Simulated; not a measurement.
## Will it converge? MnO2

System: MnO2, the coordinates of a database entry, unrelaxed (space group Pnma); the cell holds 12 atoms. Forces or pressure are large there, so the entry is far from the computed equilibrium and may be faulty or of a sample under other conditions. Source: COD entry 1514109; it may be a high-temperature, high-pressure or metastable form.

```xyz
12
Lattice="9.2640 0.0000 0.0000 0.0000 2.8590 0.0000 0.0000 0.0000 4.5130" Properties=species:S:1:pos:R:3 pbc="T T T"
Mn    1.2877    0.7147    0.1309
Mn    7.9763    2.1442    4.3821
Mn    3.3443    2.1442    2.3874
Mn    5.9197    0.7147    2.1256
O     7.3278    0.7147    0.9703
O     1.9362    2.1442    3.5427
O     6.5682    2.1442    3.2268
O     2.6958    0.7147    1.2862
O     8.7545    0.7147    3.2629
O     0.5095    2.1442    1.2501
O     5.1415    2.1442    1.0064
O     4.1225    0.7147    3.5066
```

Numbers behind element symbols give the atom's place in this list.

Level of theory: DFT, r2SCAN, PAW, plane waves, scalar-relativistic (development build ahead of 0.2.0).

* Plane-wave cutoff: 500 eV
* k-point mesh: 2×6×4 (Γ-centred)
* Occupations: Fermi–Dirac smearing, 0.03 eV
* Spin: collinear, starting moments Mn1 4.50, Mn2 4.50, Mn3 4.50, Mn4 4.50 μB

Moments by site are taken inside atomic spheres; the rest lies between them.

The starting density is a sum of atomic densities. β is the mixing step of the charge; the magnetisation has a step of its own, which the program sets unless it is named.

A semilocal functional without U tends to delocalise d and f electrons, and can give a metal where the real compound is an insulator. Gaps of semilocal functionals run low against measured ones. Only one magnetic start was run, with no search, so the state need not be the lowest.

Default run: converged in 16 iterations, ferromagnetic, site moments Mn1 2.56, Mn2 2.56, Mn3 2.56, Mn4 2.56 μB, total 12.00 μB per cell, a gap of 1.07 eV on the k-mesh. The search for lower states is off, and runs that name a mixer don't switch to direct minimisation.

(1) Change to fixed occupations (limit 100 iterations). Does it converge, and to what?

(2) Outcome with Fermi–Dirac smearing, width 0.15 eV (limit 100 iterations)?

(3) What happens with density-residual threshold 1e-3 eV?

(4) Outcome with cold smearing, width 2.0 eV (limit 100 iterations)?

Answers

(1) Input refused. inconsistent input (scf.occupations.method, magnetization): a σ = 0 step fill (method: fixed, or a smearing width below the step floor) with no hard lock on the total moment puts the same N_el/2 bands in each spin channel, which gives a total moment of zero, but the starting moments sum to +18.0000 μB; [...]

(2) Converged in 16 iterations: free energy shifted by -0.3 meV/atom, zero-width estimate shifted by +0.6 meV/atom, forces change by up to 0.006 eV/Å, pressure -13.5 GPa against -13.6.

(3) Converged in 11 iterations: the same free energy, the program's other tests kept it going past the loose threshold, forces change by up to 0.001 eV/Å.

(4) Converged in 19 iterations: free energy shifted by +251 meV/atom, zero-width estimate shifted by +105 meV/atom, so these numbers say nothing of the material, forces change by up to 0.332 eV/Å, pressure -16.3 GPa against -13.6, moments Mn1 2.59, Mn2 2.59, Mn3 2.59, Mn4 2.59, O5 -0.21, O6 -0.21, O7 -0.21, O8 -0.21, O9 -0.41, O10 -0.41, O11 -0.41, O12 -0.41 μB against Mn1 2.56, Mn2 2.56, Mn3 2.56, Mn4 2.56.

Time and hardware: 4 of the runs behind this (inputs of 12 atoms) took 41 to 63 s of wall time each, on 2 threads of Arm Neoverse V2. Launch command: `dft run input.yaml --threads 2 --pin off --max-ram 5120MiB --backend cpu --events-out ev --progress --plain --runs-dir out`. The hosts were shared with other jobs.
